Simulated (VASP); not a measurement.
# MgSe (P6_3mc) in VASP: further runs

The runs below take MgSe through single point, with r2SCAN.

Program: VASP 6.6.1. These are calculated values, not measurements. Logs are shortened: lines on timing, memory, paths and dates and some standing lists are left out, and cuts for length are marked.

## 1. The structure

It takes space group P6_3mc (No. 186, hexagonal). The conventional cell has a = 4.222 Å, b = 4.222 Å, c = 6.814 Å, α = 90.00°, β = 90.00°, γ = 120.00°. Mg (site symmetry 3m) has 4 Se at 2.57 to 2.58 Å as nearest neighbours. Se (site symmetry 3m) has 4 Mg at 2.57 to 2.58 Å as nearest neighbours.

The cell comes from a database or a generator and needn't be the stable form of this composition.

## 2. Single point, r2SCAN

File POSCAR:

```
MgSe
1.0
    4.2222390785      0.0000000000      0.0000000000
   -2.1111195393      3.6565663029      0.0000000000
    0.0000000000      0.0000000000      6.8136073529
Mg Se
2 2
Direct
    0.6666666667      0.3333333333      0.4981288879
    0.3333333333      0.6666666667      0.9981288879
    0.6666666667      0.3333333333      0.8768711121
    0.3333333333      0.6666666667      0.3768711121
```

File INCAR.step1:

```
ALGO = Normal ; EDIFF = 1E-4
ENCUT = 520 ; GGA = PE
ISMEAR = 0 ; LASPH = T
LCHARG = F ; LREAL = F
LWAVE = T ; NBANDS = 16
NELM = 100 ; PREC = Accurate
SIGMA = 0.01
```

File INCAR.step2:

```
ALGO = Normal ; EDIFF = 1E-6
ENCUT = 520 ; ISIF = 2
ISMEAR = 0 ; ISTART = 1
LASPH = T ; LCHARG = F
LMIXTAU = T ; LREAL = F
LWAVE = F ; METAGGA = R2SCAN
NBANDS = 16 ; NELM = 100
PREC = Accurate ; SIGMA = 0.01
```

File KPOINTS:

```
k-points
0
Gamma
  6 6 4
```

Potentials or basis: VASP PAW PBE potentials, release 64 (Mg, Se).

The run is started by

```
$ cat potpaw_PBE.64/Mg/POTCAR potpaw_PBE.64/Se/POTCAR > POTCAR
$ cp INCAR.step1 INCAR
$ mpirun -np 1 vasp_std > vasp.out
$ cp INCAR.step2 INCAR
$ mpirun -np 1 vasp_std > vasp.out
```

OUTCAR:

```text
EDIFF = 1E-6
   ENCUT = 520
   ISIF = 2
   ISMEAR = 0
   ISTART = 1
   LASPH = T
   LREAL = F
   METAGGA = R2SCAN
   NELM = 100
   PREC = Accurate

 ion  position               nearest neighbor table
   1  0.667  0.333  0.498-   4 2.57   4 2.57   4 2.57   3 2.58
   2  0.333  0.667  0.998-   3 2.57   3 2.57   3 2.57   4 2.58
   3  0.667  0.333  0.877-   2 2.57   2 2.57   2 2.57   1 2.58
   4  0.333  0.667  0.377-   1 2.57   1 2.57   1 2.57   2 2.58

  LATTYP: Found a hexagonal cell.
 ALAT       =     4.2222390785
 C/A-ratio  =     1.6137426674

  Lattice vectors:

 A1 = (   4.2222390785,   0.0000000000,   0.0000000000)
 A2 = (  -2.1111195393,   3.6565663029,   0.0000000000)
 A3 = (   0.0000000000,   0.0000000000,   6.8136073529)

Analysis of symmetry for initial positions (statically):
=====================================================================
 Subroutine PRICEL returns:
 Original cell was already a primitive cell.

 Routine SETGRP: Setting up the symmetry group for a
 hexagonal supercell.

 Subroutine GETGRP returns: Found 12 space group operations
 (whereof  6 operations were pure point group operations)
 out of a pool of 24 trial point group operations.

The static configuration has the point symmetry C_3v.
 The point group associated with its full space group is C_6v.

Analysis of symmetry for dynamics (positions and initial velocities):
=====================================================================
 Subroutine PRICEL returns:
 Original cell was already a primitive cell.

 Routine SETGRP: Setting up the symmetry group for a
 hexagonal supercell.

 Subroutine GETGRP returns: Found 12 space group operations
 (whereof  6 operations were pure point group operations)
 out of a pool of 24 trial point group operations.

The dynamic configuration has the point symmetry C_3v.
 The point group associated with its full space group is C_6v.

 Subroutine INISYM returns: Found 12 space group operations
 (whereof  6 operations are pure point group operations),
 and found     1 'primitive' translations

----------------------------------------------------------------------------------------

                                     Primitive cell

  volume of cell :     105.1946

  direct lattice vectors                    reciprocal lattice vectors
     4.222239079  0.000000000  0.000000000     0.236841160  0.136740307  0.000000000
    -2.111119539  3.656566303  0.000000000     0.000000000  0.273480615  0.000000000
     0.000000000  0.000000000  6.813607353     0.000000000  0.000000000  0.146765135

  length of vectors
     4.222239079  4.222239079  6.813607353     0.273480615  0.273480615  0.146765135

  position of ions in fractional coordinates (direct lattice)
     0.666666667  0.333333333  0.498128888
     0.333333333  0.666666667  0.998128888
     0.666666667  0.333333333  0.876871112
     0.333333333  0.666666667  0.376871112

  ion indices of the primitive-cell ions
   primitive index   ion index
                 1           1
                 2           2
                 3           3
                 4           4

----------------------------------------------------------------------------------------

 KPOINTS: k-points

Automatic generation of k-mesh.
 Grid dimensions read from file:
 generate k-points for:    6    6    4

 Generating k-lattice:

  Cartesian coordinates                     Fractional coordinates (reciprocal lattice)
     0.039473527  0.022790051  0.000000000     0.166666667 -0.000000000  0.000000000
     0.000000000  0.045580102  0.000000000     0.000000000  0.166666667  0.000000000
     0.000000000  0.000000000  0.036691284     0.000000000  0.000000000  0.250000000

  Length of vectors
     0.045580102  0.045580102  0.036691284

  Shift w.r.t. Gamma in fractional coordinates (k-lattice)
     0.000000000  0.000000000  0.000000000

 Subroutine IBZKPT returns following result:
 ===========================================

 Found     21 irreducible k-points:

 Following reciprocal coordinates:
            Coordinates               Weight
  0.000000  0.000000  0.000000      1.000000
  0.166667  0.000000  0.000000      6.000000
  0.333333  0.000000  0.000000      6.000000
  0.500000  0.000000  0.000000      3.000000
  0.166667  0.166667  0.000000      6.000000
  0.333333  0.166667  0.000000     12.000000
[... 13 lines left out ...]
  0.333333  0.166667  0.500000     12.000000
  0.333333  0.333333  0.500000      2.000000
   k-points           NKPTS =     21   k-points in BZ     NKDIM =     21   number of bands    NBANDS=     16
   number of dos      NEDOS =    301   number of ions     NIONS =      4
   total plane-waves  NPLWV =  55296
   dimension x,y,z NGX =    32 NGY =   32 NGZ =   54
   dimension x,y,z NGXF=    64 NGYF=   64 NGZF=  108
   ions per type =               2   2
   NGX,Y,Z   is equivalent  to a cutoff of  12.60, 12.60, 13.18 a.u.
   NGXF,Y,Z  is equivalent  to a cutoff of  25.20, 25.20, 26.35 a.u.
 SYSTEM =  unknown system
   PREC   = accura    normal or accurate (medium, high low for compatibility)
   ISTART =      1    job   : 0-new  1-cont  2-samecut
   ICHARG =      0    charge: 1-file 2-atom 10-const
   ISPIN  =      1    spin polarized calculation?
   LNONCOLLINEAR =      F non collinear calculations
   LSORBIT =      F    spin-orbit coupling
   LASPH  =      T    aspherical Exc in radial PAW
   ENCUT  =  520.0 eV  38.22 Ry    6.18 a.u.   7.85  7.85 12.67*2*pi/ulx,y,z
   NELM   =    100;   NELMIN=  2; NELMDL=  0     # of ELM steps
   EDIFF  = 0.1E-05   stopping-criterion for ELM
   LREAL  =      F    real-space projection
   EDIFFG = 0.1E-04   stopping-criterion for IOM
   NSW    =      0    number of steps for IOM
   IBRION =     -1    ionic relax: 0-MD 1-quasi-New 2-CG
   NFREE  =      0    steps in history (QN), initial steepest desc. (CG)
   ISIF   =      2    stress and relaxation
   ISYM   =      2    0-nonsym 1-usesym 2-fastsym
   POTIM  = 0.5000    time-step for ionic-motion
   TEBEG  =    0.0;   TEEND  =   0.0 temperature during run
   PSTRESS=    0.0 pullay stress
   NELECT =      16.0000    total number of electrons
   NUPDOWN=      -1.0000    fix difference up-down
   EMIN   =  10.00;   EMAX   =-10.00  energy-range for DOS
   EFERMI =   0.00;   METHOD = LEGACY
   ISMEAR =     0;   SIGMA  =   0.01  broadening in eV -4-tet -1-fermi 0-gaus
   EFERMI_NEDOS =   21; number of points for ismear=-14 and -15
   IALGO  =     38    algorithm
   IMIX   =      4    mixing-type and parameters
     AMIX     =   0.40;   BMIX     =  1.00
     AMIX_MAG =   1.60;   BMIX_MAG =  1.00
  volume/ion in A,a.u.               =      26.30       177.47
  Fermi-wavevector in a.u.,A,eV,Ry     =   0.873877  1.651388 10.390242  0.763661
  Thomas-Fermi vector in A             =   1.993329
   LORBIT       =      0    0 simple, 1 ext, 2 COOP (PROOUT), +10 PAW based schemes
   METAGGA = R2SCAN    functional components
   LHFCALC =     F    Hartree Fock is set to
   AEXX    =    0.0000 exact exchange contribution
   IVDW    =     0    specifies the selected vdW correction
   LEPSILON=     F    determine dielectric tensor
   LRPA    =     F    only Hartree local field effects (RPA)
 non-spin polarized calculation
 Gauss-broadening in eV      SIGMA  =   0.01
  energy-cutoff  :      520.00
  volume of cell :      105.19
 maximum number of plane-waves:      2850
 NGX is ok and might be reduce to    32
   NGX = 15   NGY = 15   NGZ = 25

 number of electron      16.0000000 magnetization

 Free energy of the ion-electron system (eV)
  ---------------------------------------------------
  ext. energy  EPLUGINS =         0.00000000
  ---------------------------------------------------
  free energy    TOTEN  =       -42.81699880 eV

  energy without entropy =      -42.81699880  energy(sigma->0) =      -42.81699880

 E-fermi :   0.4829     XC(G=0):  -8.5285

 val. band max:        0.4240526360   @ k =   0.0000   0.0000   0.0000
 cond. band min:       3.7606482233   @ k =   0.0000   0.0000   0.0000
 fundamental gap:      3.3365955873
 Fermi energy:         0.4828662035

 k-point     1 :       0.0000    0.0000    0.0000
  band No.  band energies     occupation
      1     -11.6522      2.00000
      2     -11.0494      2.00000
      3      -2.8389      2.00000
      4      -0.0901      2.00000
      5      -0.0901      2.00000
      6       0.3535      2.00000
[... 8 lines left out ...]
     15       8.8951      0.00000
     16       9.7886      0.00000

 k-point     2 :       0.1667    0.0000    0.0000
  band No.  band energies     occupation
      1     -11.5365      2.00000
      2     -10.9923      2.00000
      3      -2.6325      2.00000
      4      -0.8917      2.00000
      5      -0.5007      2.00000
      6      -0.3101      2.00000
[... 8 lines left out ...]
     15       8.9148      0.00000
     16       9.2333      0.00000

 k-point     3 :       0.3333    0.0000    0.0000
  band No.  band energies     occupation
      1     -11.2651      2.00000
      2     -10.8955      2.00000
      3      -2.2400      2.00000
      4      -1.9277      2.00000
      5      -1.5933      2.00000
      6      -0.6589      2.00000
[... 8 lines left out ...]
     15       9.1999      0.00000
     16      10.5948      0.00000

 k-point     4 :       0.5000    0.0000    0.0000
  band No.  band energies     occupation
      1     -11.0826      2.00000
      2     -10.8809      2.00000
      3      -2.6147      2.00000
      4      -2.0849      2.00000
      5      -1.5017      2.00000
      6      -0.8071      2.00000
[... 8 lines left out ...]
     15       9.4542      0.00000
     16      11.2793      0.00000
[... 267 lines left out ...]
 k-point    19 :       0.1667    0.1667    0.5000
  band No.  band energies     occupation
      1     -11.1364      2.00000
      2     -11.1364      2.00000
      3      -2.0686      2.00000
      4      -2.0686      2.00000
      5      -0.6074      2.00000
      6      -0.6074      2.00000
[... 8 lines left out ...]
     15       9.3515      0.00000
     16       9.3515      0.00000

 k-point    20 :       0.3333    0.1667    0.5000
  band No.  band energies     occupation
      1     -10.9817      2.00000
      2     -10.9817      2.00000
      3      -2.5156      2.00000
      4      -2.5156      2.00000
      5      -1.0129      2.00000
      6      -1.0129      2.00000
[... 8 lines left out ...]
     15       9.9318      0.00000
     16       9.9318      0.00000

 k-point    21 :       0.3333    0.3333    0.5000
  band No.  band energies     occupation
      1     -10.9287      2.00000
      2     -10.9287      2.00000
      3      -2.4114      2.00000
      4      -2.4114      2.00000
      5      -1.5662      2.00000
      6      -1.5662      2.00000
[... 8 lines left out ...]
     15       9.8264      0.00000
     16       9.8264      0.00000

------------------------ aborting loop because EDIFF is reached ----------------------------------------

  FORCE on cell =-STRESS in cart. coord.  units (eV):
  Direction    XX          YY          ZZ          XY          YZ          ZX
  --------------------------------------------------------------------------------------
  -------------------------------------------------------------------------------------
  Total       -0.1315079     -0.1315079     -0.1291318      0.0000000      0.0000000      0.0000000
  in kB       -2.0029458     -2.0029458     -1.9667553      0.0000000      0.0000000      0.0000000
  external PRESSURE =      -1.9908823 kB  Pullay stress =       0.0000000 kB

 VOLUME and BASIS-vectors are now :
 -----------------------------------------------------------------------------
  energy-cutoff  :      520.00
  volume of cell :      105.19
      direct lattice vectors                 reciprocal lattice vectors
     4.222239079  0.000000000  0.000000000     0.236841160  0.136740307  0.000000000
    -2.111119539  3.656566303  0.000000000     0.000000000  0.273480615  0.000000000
     0.000000000  0.000000000  6.813607353     0.000000000  0.000000000  0.146765135

 POSITION                                       TOTAL-FORCE (eV/Angst)
 -----------------------------------------------------------------------------------
      2.11112      1.21886      3.39405         0.000000      0.000000      0.002170
     -0.00000      2.43771      6.80086        -0.000000     -0.000000      0.002170
      2.11112      1.21886      5.97466         0.000000      0.000000     -0.002170
     -0.00000      2.43771      2.56785        -0.000000      0.000000     -0.002170
 -----------------------------------------------------------------------------------
    total drift:                               -0.000000     -0.000000      0.009500

  FREE ENERGIE OF THE ION-ELECTRON SYSTEM (eV)
  ---------------------------------------------------
  free  energy   TOTEN  =       -42.8169988016 eV

  energy  without entropy=      -42.8169988016  energy(sigma->0) =      -42.81699880
```

Run time: 3.8 min. Hardware: 1 thread of AMD EPYC 7R43 (Zen 3), shared host; peak memory 0.21 GiB.

What came out:

- Free energy: -42.8170 eV
- Pressure: -0.2 GPa
- Band gap on the k mesh: 3.34 eV, direct

Forces in eV/Å, atoms in the order of the input:
```
Mg   0.000  0.000  0.002
Mg   0.000  0.000  0.002
Se   0.000  0.000 -0.002
Se   0.000  0.000 -0.002
```

Levels at points of the mesh, in eV from the valence-band top:
| k point | band 6 | band 7 | band 8 | band 9 | band 10 | band 11 |
| --- | --- | --- | --- | --- | --- | --- |
| (0.00, 0.00, 0.00) | -0.07 | -0.07 | 0.00 | 3.34 | 4.59 | 7.41 |
| (0.50, 0.00, 0.00) | -1.23 | -0.95 | -0.44 | 4.71 | 5.22 | 5.73 |
| (0.00, 0.00, 0.50) | -0.30 | -0.30 | -0.30 | 4.84 | 4.84 | 7.60 |
| (0.50, 0.00, 0.50) | -0.87 | -0.85 | -0.85 | 4.59 | 4.59 | 6.20 |

Caveat: the PAW data sets were made with another functional, which shifts forces and pressure a little. r2SCAN opens gaps a little over a GGA but as a rule still falls short of measured ones.

## 3. Single point, r2SCAN

POSCAR is that of step 2.

File INCAR.step1:

```
SYSTEM = MgSe
PREC = Accurate
ENCUT = 520
ISMEAR = 0
SIGMA = 0.01
LREAL = .False.
LASPH = .True.
NELM = 100
NBANDS = 16
GGA = PE
ALGO = Normal
EDIFF = 1E-4
LWAVE = .True.
LCHARG = .False.
```

File INCAR.step2:

```
SYSTEM = MgSe
PREC = Accurate
ENCUT = 520
EDIFF = 1E-6
ISMEAR = 0
SIGMA = 0.01
LREAL = .False.
LASPH = .True.
NELM = 100
ALGO = Normal
ISIF = 2
LWAVE = .False.
LCHARG = .False.
METAGGA = R2SCAN
LMIXTAU = .True.
NBANDS = 16
ISTART = 1
```

File KPOINTS:

```
regular mesh
0
Gamma
  6 6 4
  0 0 0
```

Potentials or basis: VASP PAW PBE potentials, release 64 (Mg, Se).

The run is started by

```
$ cat potpaw_PBE.64/Mg/POTCAR potpaw_PBE.64/Se/POTCAR > POTCAR
$ cp INCAR.step1 INCAR
$ mpirun -np 1 vasp_std > vasp.out
$ cp INCAR.step2 INCAR
$ mpirun -np 1 vasp_std > vasp.out
```

Run time: 4 min. Hardware: 1 thread of AMD EPYC 7R43 (Zen 3), shared host; peak memory 0.21 GiB.

Results (log left out):

```
Free energy            : -42.8170 eV
Pressure               : -0.2 GPa
Band gap on the k mesh : 3.34 eV, direct
```

Forces in eV/Å, atoms in the order of the input:
```
Mg   0.000  0.000  0.002
Mg   0.000  0.000  0.002
Se   0.000  0.000 -0.002
Se   0.000  0.000 -0.002
```

Levels at points of the mesh, in eV from the valence-band top:
```csv
k point,band 6,band 7,band 8,band 9,band 10,band 11
"(0.00, 0.00, 0.00)",-0.07,-0.07,0.00,3.34,4.59,7.41
"(0.50, 0.00, 0.00)",-1.23,-0.95,-0.44,4.71,5.22,5.73
"(0.00, 0.00, 0.50)",-0.30,-0.30,-0.30,4.84,4.84,7.60
"(0.50, 0.00, 0.50)",-0.87,-0.85,-0.85,4.59,4.59,6.20
```

Caveat: the PAW data sets were made with another functional, which shifts forces and pressure a little. r2SCAN opens gaps a little over a GGA but as a rule still falls short of measured ones.
